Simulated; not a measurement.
PbI2: the effect of functional

The system is PbI2.

```
Pb I
1.0
     4.55500    0.00000    0.00000
    -2.27750    3.94475    0.00000
     0.00000    0.00000    6.97700
Pb I
1 2
Direct
  0.00000 0.00000 0.00000
  0.66667 0.33333 0.73500
  0.33333 0.66667 0.26500
```

Alike in all runs:

- Program: an electronic-structure code
- Task: band structure
- Potentials or basis: all-electron LAPW, scalar-relativistic
- Cutoff: 163 eV (chosen from the basis error)
- Basis error allowed: 0.002 eV/atom
- k mesh: 7 × 7 × 4
- Occupations: fermi-dirac, width 0.05 eV
- Spin: no spin polarisation

Problem. One run gave: gap on the mesh 2.12 eV; pressure 0.1 GPa; largest force 0.01 eV/Å. Which functional did it use?
A. r2SCAN
B. PBEsol
C. LDA
D. PBE

Solution. B.

```csv
functional,gap on the mesh (eV),pressure (GPa),largest force (eV/Å)
PBE,2.22,1.8,0.17
LDA,2.03,-1.0,0.07
PBEsol,2.12,0.1,0.01
r2SCAN,2.61,1.3,0.12
```

Caveats: spin-orbit coupling is left out, which as a rule narrows the gap of such compounds by several tenths of an eV; this functional lacks dispersion, which binds the layers, so the pressure and a relaxed spacing across them are unreliable (some runs).

Wall-clock times with 3 atoms in the input: PBEsol band structure, 22 s; LDA band structure, 22 s; PBE band structure, 22 s; r2SCAN band structure, 26 s. They ran on 2 threads of Arm Neoverse V1. The times give a sense of scale, and aren't a controlled comparison. The hosts were shared, so the times are rough. The program was a development build.
